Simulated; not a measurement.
# YHg (Pm-3m): reference runs

Aim: a first look at YHg with PBE, on the cell as given and on a disturbed one.

All numbers are computed with an electronic-structure code; they aren't measurements. Logs are shortened: lines on timing, memory, paths and dates and some standing lists are left out, and cuts for length are marked.

## (1) The crystal as given

The structure is cubic, space group Pm-3m (No. 221). The conventional cell has a = 3.680 Å, b = 3.680 Å, c = 3.680 Å, α = 90.00°, β = 90.00°, γ = 90.00°. Hg (site symmetry m-3m) has 8 Y at 3.19 Å as nearest neighbours. Around Y (site symmetry m-3m) lie 8 Hg at 3.19 Å.

## (2) Single point, PBE

input.yaml reads:

```yaml
crystal:
  lattice:
    - [3.68, 0.0, 0.0]
    - [0.0, 3.68, 0.0]
    - [0.0, 0.0, 3.68]
  atoms:
    - { symbol: Hg, position: [0.0, 0.0, 0.0] }
    - { symbol: "Y", position: [0.5, 0.5, 0.5] }
kpoints:
  mp_grid: { grid: [7, 7, 7] }
scf:
  occupations: { method: fermi_dirac, width: 0.05 }
hamiltonian:
  xc: pbe
  pseudopotentials: { kind: all_electron, lapw: { basis_error: 0.001 } }
output:
  forces: true
  stress: true
  eigenvalues: true
  populations: true
```

Potentials or basis: all-electron LAPW, scalar-relativistic.

Command:

```sh
> dft run input.yaml --threads 1 --pin off --max-ram 3072MiB --backend cpu --events-out ev --progress --plain --runs-dir out
```

The log of the run:

```text
Warning: RAYON_NUM_THREADS=1 ignored (pool sized by the plan → 1); use --threads N
Hg: projections on atomic orbitals take those of the free atom 1s2 2s2 2p6 3s2 3p6 3d10 4s2 4p6 4d10 4f14 5s2 5p6 5d10 6s2, of charge +0.00 (hamiltonian.pseudopotentials.projection_atoms)
Y: projections on atomic orbitals take those of the free atom 1s2 2s2 2p6 3s2 3p6 3d10 4s2 4p6 4d1 5s2, of charge +0.00 (hamiltonian.pseudopotentials.projection_atoms)
LAPW: plane waves up to 6.871 Å⁻¹, error target 1.0e-3 eV per atom; small_component_spin mean_spin; Y in spheres of 1.532 Å, 27 of its electrons in bands, Dirac shells []; Hg in spheres of 1.655 Å, 34 of its electrons in bands, Dirac shells [] (how accurate: hamiltonian.pseudopotentials.lapw.basis_error, Limitations)
Engine: dft, aarch64-unknown-linux-gnu
Pseudopotentials: kind: all_electron
Pseudopotential: Hg, LAPW, valence charge 34, lapw/all_electron/scalar/gaussian/Hg, Koelling and Harmon's equation, gaussian nucleus
Pseudopotential: Y, LAPW, valence charge 27, lapw/all_electron/scalar/gaussian/Y, Koelling and Harmon's equation, gaussian nucleus
Functional definition: PBE
  parameter kappa = 0.804
  parameter beta = 0.06672455060314922
  exchange = pbe_x(kappa = kappa, mu = beta*pi^2/3)
  correlation = pbe_c(beta = beta)
Crystal: 2 atoms, lattice volume = 49.836 Å³
Basis set: ecut = 179.84950821822923 eV, 257 PW (Γ), exchange–correlation at level 2
Bands: 37, of which v1, the nominal top of the filled ones, is band 31 counted from 1 (30 counted from 0)
Symmetry: 48 space group operations
Space group: Pm-3m (ITA 221), of the structure as read, at distance tolerance 3.7e-5 Å
k-points: 20 of 343
Non-local potential: Hg, projectors of the file, none
Non-local potential: Y, projectors of the file, none
Initial density: superposition of atomic densities (chi_scale 0.1, normalization cell, long waves kept (reshape's long-wave potential 0.00 eV rms))
Initial wavefunctions: plane waves of lowest kinetic energy (no species holds an atomic orbital)
Functional: x = pbe(κ = 0.804, μ = 0.2195149727645171), c = pbe(β = 0.06672455060314922)
iter 1 solved again at ethr=9.72e-5 eV; its pass at ethr=1.00e-1 eV (dr2=5.93e-2 eV) is discarded
SCF iter   1: F=—  HF=-625950.574138 eV  |F-HF|=—  |Δ(HF+E_count)|=         —  Δρ=1.24e-2  dr2=5.94e-2  ethr=9.72e-5  ⟨swp⟩=3.0  Hψ=4574  notcnv=0
preconditioner: auto → Kerker (q_TF=auto, 2.822 Å⁻¹)  [metal: Δε(μ)=0.064 eV  Ē_g=14.031 eV  σ=0.050 eV  W_gap=0.31  n_scr=18 (ndim 8)  ℏωp=24.1 eV  f_vac=0.000  D(μ)=1.85/eV (n_scr^D=18)]
SCF iter   2: F=—  HF=-625950.312117 eV  |F-HF|=—  |Δ(HF+E_count)|=   2.62e-1  Δρ=9.35e-3  dr2=9.59e-2  ethr=9.72e-5  ⟨swp⟩=3.0  Hψ=2483  notcnv=0
preconditioner: auto → Resta (q_TF=auto, 2.822 Å⁻¹)  ε∞=3.7  [insulator: Δε(μ)=0.271 eV  Ē_g=14.783 eV  σ=0.050 eV  W_gap=0.83  n_scr=18 (ndim 8)  ℏωp=24.1 eV  f_vac=0.000  D(μ)=0.96/eV (n_scr^D=6)  ε∞_Penn≈3.7]
SCF iter   3: F=—  HF=-625950.229873 eV  |F-HF|=—  |Δ(HF+E_count)|=   8.22e-2  Δρ=5.89e-3  dr2=2.88e-2  ethr=9.72e-5  ⟨swp⟩=2.0  Hψ=2268  notcnv=0
SCF iter   4: F=—  HF=-625950.228131 eV  |F-HF|=—  |Δ(HF+E_count)|=         —  Δρ=2.03e-3  dr2=3.87e-3  ethr=4.73e-5  ⟨swp⟩=2.0  Hψ=2149  notcnv=0
the basis was enlarged: its passes take 131.1 KiB over the memory plan, 1 of 1 planned eigensolver slots
SCF iter   5: F=—  HF=-625950.228196 eV  |F-HF|=—  |Δ(HF+E_count)|=   6.45e-5  Δρ=6.56e-4  dr2=3.95e-4  ethr=6.34e-6  ⟨swp⟩=2.0  Hψ=2207  notcnv=0
iter 6 solved again at ethr=7.94e-9 eV; its pass at ethr=6.47e-7 eV (dr2=4.84e-6 eV) is discarded
SCF iter   6: F=—  HF=-625950.228183 eV  |F-HF|=—  |Δ(HF+E_count)|=   1.31e-5  Δρ=1.06e-4  dr2=4.83e-6  ethr=7.94e-9  ⟨swp⟩=2.0  Hψ=3741  notcnv=0
SCF iter   7: F=—  HF=-625950.228176 eV  |F-HF|=—  |Δ(HF+E_count)|=   6.29e-6  Δρ=3.96e-5  dr2=9.72e-7  ethr=7.92e-9  ⟨swp⟩=2.3  Hψ=2216  notcnv=0
SCF iter   8: F=—  HF=-625950.228176 eV  |F-HF|=—  |Δ(HF+E_count)|=   5.07e-7  Δρ=1.86e-5  dr2=2.03e-7  ethr=1.59e-9  ⟨swp⟩=2.0  Hψ=2207  notcnv=0
SCF iter   9: F=-625950.228176 eV  HF=-625950.228176 eV  |F-HF|=0.00e0  |Δ(HF+E_count)|=   1.64e-8  Δρ=2.13e-6  dr2=2.83e-9  ethr=3.33e-10  ⟨swp⟩=2.0  Hψ=2207  notcnv=0
SCF 1 converged in 9 iterations: F = -625950.228176 eV  dr2 = 2.83e-9
SCF converged after 9 iterations
Free energy (F): -625950.228176 eV
Harris-Foulkes:  -625950.228176 eV  (|F-HF|=0.00e0)
Internal energy: -625950.216213 eV  (E = F + TS)
E sigma→0 (E₀):  -625950.222194 eV
Entropy (-TS):   -0.011963 eV (-5.981 meV/atom)
Fermi energy:    16.374495 eV
--- Per-component energies (eV) ---
  E_band       = -4388.216462
  E_kinetic    = 705734.960056
  E_xc         = -13121.315865
  E_electrostatic = -1318563.860404  (all electrons and nuclei)
  E_smearing   = -0.011963  (= −TS)
  E_closure    = 0.000000  (closes the sum)
  E_atoms      = -625944.404310  (free atoms, spherical and without spin; not in F)
  Σ components = -625950.228176   (vs F -625950.228176, Δ=0.00e0)
  Basis errors (estimates in eV, not in F): energy 2.4e-4 per atom: plane waves 2.0e-4 (1.0e-4 summed), levels above the bands 1.4e-70, relativity 5.3e-8, radial functions 4.5e-5, core shells 1.6e-7; eigenvalues (radial functions only) 2.7e-6; not estimated: angular momenta, meshes, grids; target (lapw.basis_error) 1.0e-3; muffin-tin radii Y 1.532 Å, Hg 1.655 Å
--- Forces (eV/Å), atoms counted from 1 ---
  atom   1  Hg    -0.00000000     0.00000000     0.00000000
  atom   2  Y     -0.00000000    -0.00000000     0.00000000
  max |Σ_I F_I| component: 5.90e-31 eV/Å
--- Stress (GPa, compression-positive) ---
        2.695034      -0.000000       0.000000
       -0.000000       2.695034      -0.000000
        0.000000      -0.000000       2.695034
  P = ⅓ Tr σ = 2.6950 GPa (26.950 kbar)
--- Band table (eV; the first three rows and the last of 20) ---
  k-point 0: bands = ["-265.2534", "-265.2534", "-265.2534", "-129.8655", "-129.8655", "-129.8604", "-129.8604", "-129.8604", "-99.0578", "-77.0707", "-77.0599", "-77.0599", "-77.0599", "-77.0513", "-77.0513", "-77.0513", "-47.4606", "-47.4606", "-47.4606", "-26.8178", "-6.7038", "-6.7038", "-6.7038", "8.4195", "8.6246", "8.6246", "9.2120", "9.2120", "9.2120", "16.6367", "16.6367", "20.1739", "20.1739", "20.1739", "20.8454", "20.8454", "20.8454"]
  k-point 1: bands = ["-265.2534", "-265.2534", "-265.2534", "-129.8655", "-129.8655", "-129.8604", "-129.8604", "-129.8604", "-99.0578", "-77.0707", "-77.0599", "-77.0599", "-77.0599", "-77.0513", "-77.0513", "-77.0513", "-47.4611", "-47.4605", "-47.4605", "-26.8147", "-6.7542", "-6.7005", "-6.7005", "8.6487", "8.6537", "8.7877", "9.1902", "9.1902", "9.2238", "16.4668", "16.5903", "19.0431", "19.0431", "19.8546", "20.1237", "22.2573", "22.2573"]
  k-point 2: bands = ["-265.2534", "-265.2534", "-265.2534", "-129.8655", "-129.8655", "-129.8604", "-129.8604", "-129.8604", "-99.0578", "-77.0707", "-77.0599", "-77.0599", "-77.0599", "-77.0513", "-77.0513", "-77.0513", "-47.4622", "-47.4605", "-47.4605", "-26.8076", "-6.8654", "-6.6931", "-6.6931", "8.7204", "8.8545", "9.1425", "9.1425", "9.2506", "9.6584", "15.1793", "16.4822", "18.0214", "18.0214", "19.7811", "20.0117", "24.1618", "24.1618"]
  k-point 19: bands = ["-265.2534", "-265.2534", "-265.2534", "-129.8655", "-129.8655", "-129.8604", "-129.8604", "-129.8604", "-99.0577", "-77.0707", "-77.0599", "-77.0599", "-77.0599", "-77.0513", "-77.0513", "-77.0513", "-47.4627", "-47.4627", "-47.4627", "-26.7727", "-6.8874", "-6.8874", "-6.8872", "8.8522", "8.8966", "8.8966", "9.5685", "9.5685", "13.0979", "14.5979", "14.5979", "16.1541", "20.2861", "20.2861", "20.7777", "22.6547", "22.6547"]
--- Löwdin populations: 2 sites ---
  site symbol       q [e]
     0     Hg     79.0990
     1      Y     39.3808
  spilling = 0.004371 (of n_electrons = 119.000000)
```

populations.tsv:

```text
# site	symbol	l	j	q
# orbitals = lowdin
# n_electrons = 119.000000
# spilling = 0.004371
# projection_atom_Hg: 1s2 2s2 2p6 3s2 3p6 3d10 4s2 4p6 4d10 4f14 5s2 5p6 5d10 6s2
# projection_atom_Y: 1s2 2s2 2p6 3s2 3p6 3d10 4s2 4p6 4d1 5s2
0	Hg	0_1S	-	2.000000
0	Hg	0_2S	-	1.999986
0	Hg	0_3S	-	1.999822
0	Hg	0_4S	-	1.998306
0	Hg	0_5S	-	1.979277
0	Hg	0_6S	-	1.282786
0	Hg	1_2P	-	6.000000
0	Hg	1_3P	-	5.999999
0	Hg	1_4P	-	5.999948
0	Hg	1_5P	-	5.995283
0	Hg	2_3D	-	10.000000
0	Hg	2_4D	-	9.999991
0	Hg	2_5D	-	9.843571
0	Hg	3_4F	-	13.999994
1	Y	0_1S	-	1.999999
1	Y	0_2S	-	1.999935
1	Y	0_3S	-	1.998797
1	Y	0_4S	-	1.975460
1	Y	0_5S	-	0.946179
1	Y	1_2P	-	6.000000
1	Y	1_3P	-	5.999954
1	Y	1_4P	-	5.989585
1	Y	2_3D	-	9.999991
1	Y	2_4D	-	2.470939
```

Wall time 6.8 s (1 thread of Arm Neoverse V2, shared host); peak memory 0.28 GiB.

Results:

```
Free energy            : -625950.2282 eV
Pressure               : 2.7 GPa
Band gap on the k mesh : none (metal or under the smearing width)
```

Levels at points of the mesh, in eV from the Fermi level:
| k point | band 27 | band 28 | band 29 | band 30 | band 31 | band 32 | band 33 | band 34 |
| --- | --- | --- | --- | --- | --- | --- | --- | --- |
| (0.00, 0.00, 0.00) | -7.16 | -7.16 | -7.16 | 0.26 | 0.26 | 3.80 | 3.80 | 3.80 |

## (3) Single point, PBE (atoms moved at random, drawn with an rms of 0.05 Å)

input.yaml: that of step 2 with these lines changed.

```diff
@@ -6,4 +6,4 @@
   atoms:
-    - { symbol: Hg, position: [0.0, 0.0, 0.0] }
-    - { symbol: "Y", position: [0.5, 0.5, 0.5] }
+    - { symbol: Hg, position: [0.000107, 0.018115, 0.010069] }
+    - { symbol: "Y", position: [0.506083, 0.489026, 0.51406] }
 kpoints:
```

Potentials or basis: all-electron LAPW, scalar-relativistic.

Command:

```sh
> dft run input.yaml --threads 1 --pin off --max-ram 3072MiB --backend cpu --events-out ev --progress --plain --runs-dir out
```

The log of the run:

```text
Warning: RAYON_NUM_THREADS=1 ignored (pool sized by the plan → 1); use --threads N
Hg: projections on atomic orbitals take those of the free atom 1s2 2s2 2p6 3s2 3p6 3d10 4s2 4p6 4d10 4f14 5s2 5p6 5d10 6s2, of charge +0.00 (hamiltonian.pseudopotentials.projection_atoms)
Y: projections on atomic orbitals take those of the free atom 1s2 2s2 2p6 3s2 3p6 3d10 4s2 4p6 4d1 5s2, of charge +0.00 (hamiltonian.pseudopotentials.projection_atoms)
LAPW: plane waves up to 7.063 Å⁻¹, error target 1.0e-3 eV per atom; small_component_spin mean_spin; Y in spheres of 1.488 Å, 27 of its electrons in bands, Dirac shells []; Hg in spheres of 1.617 Å, 34 of its electrons in bands, Dirac shells [] (how accurate: hamiltonian.pseudopotentials.lapw.basis_error, Limitations)
[... 2 set-up lines as earlier in the session ...]
[... 61 lines left out ...]
  k-point 2: bands = ["-265.2454", "-265.2454", "-265.2447", "-129.8576", "-129.8568", "-129.8523", "-129.8520", "-129.8520", "-99.0684", "-77.0810", "-77.0705", "-77.0703", "-77.0700", "-77.0619", "-77.0619", "-77.0613", "-47.4737", "-47.4720", "-47.4696", "-26.8017", "-6.8625", "-6.6899", "-6.6866", "8.7082", "8.8448", "9.1260", "9.1316", "9.2396", "9.6555", "15.1764", "16.4743", "18.0222", "18.0624", "19.7772", "20.0179", "24.1157", "24.1764"]
  k-point 171: bands = ["-265.2454", "-265.2454", "-265.2447", "-129.8576", "-129.8568", "-129.8523", "-129.8520", "-129.8520", "-99.0684", "-77.0810", "-77.0705", "-77.0703", "-77.0700", "-77.0619", "-77.0619", "-77.0613", "-47.4745", "-47.4724", "-47.4701", "-26.7903", "-6.9334", "-6.7242", "-6.7206", "8.8804", "8.9153", "9.0380", "9.1061", "9.1549", "11.1805", "13.8797", "16.7368", "17.0832", "18.0862", "19.4887", "21.0931", "22.9647", "24.9268"]
--- Löwdin populations: 2 sites ---
  site symbol       q [e]
     0     Hg     79.0980
     1      Y     39.3838
  spilling = 0.004355 (of n_electrons = 119.000000)
```

populations.tsv:

```text
# site	symbol	l	j	q
# orbitals = lowdin
# n_electrons = 119.000000
# spilling = 0.004355
# projection_atom_Hg: 1s2 2s2 2p6 3s2 3p6 3d10 4s2 4p6 4d10 4f14 5s2 5p6 5d10 6s2
# projection_atom_Y: 1s2 2s2 2p6 3s2 3p6 3d10 4s2 4p6 4d1 5s2
0	Hg	0_1S	-	2.000000
0	Hg	0_2S	-	1.999986
0	Hg	0_3S	-	1.999820
0	Hg	0_4S	-	1.998291
0	Hg	0_5S	-	1.979126
0	Hg	0_6S	-	1.283209
0	Hg	1_2P	-	6.000000
0	Hg	1_3P	-	5.999999
0	Hg	1_4P	-	5.999947
0	Hg	1_5P	-	5.995217
0	Hg	2_3D	-	10.000000
0	Hg	2_4D	-	9.999991
0	Hg	2_5D	-	9.842393
0	Hg	3_4F	-	13.999993
1	Y	0_1S	-	1.999999
1	Y	0_2S	-	1.999935
1	Y	0_3S	-	1.998796
1	Y	0_4S	-	1.975435
1	Y	0_5S	-	0.945741
1	Y	1_2P	-	6.000000
1	Y	1_3P	-	5.999954
1	Y	1_4P	-	5.989556
1	Y	2_3D	-	9.999990
1	Y	2_4D	-	2.474351
```

Run time: 85 s. Hardware: 1 thread of Arm Neoverse V2, shared host; peak memory 0.57 GiB.

What came out:

- Free energy: -625950.2114 eV
- Pressure: 2.9 GPa
- Largest force: 0.302 eV/Å
- Band gap on the k mesh: none (metal or under the smearing width)

Forces on the atoms (eV/Å):
```
Hg   0.062 -0.292  0.042
Y   -0.062  0.292 -0.042
```

Levels at points of the mesh, in eV from the Fermi level:
| k point | band 27 | band 28 | band 29 | band 30 | band 31 | band 32 | band 33 | band 34 | band 35 | band 36 |
| --- | --- | --- | --- | --- | --- | --- | --- | --- | --- | --- |
| (0.00, 0.00, 0.00) | -7.18 | -7.17 | -7.17 | 0.23 | 0.27 | 3.78 | 3.78 | 3.80 | 4.50 | 4.50 |

Spin-orbit coupling is left out, which matters for the levels of Hg.
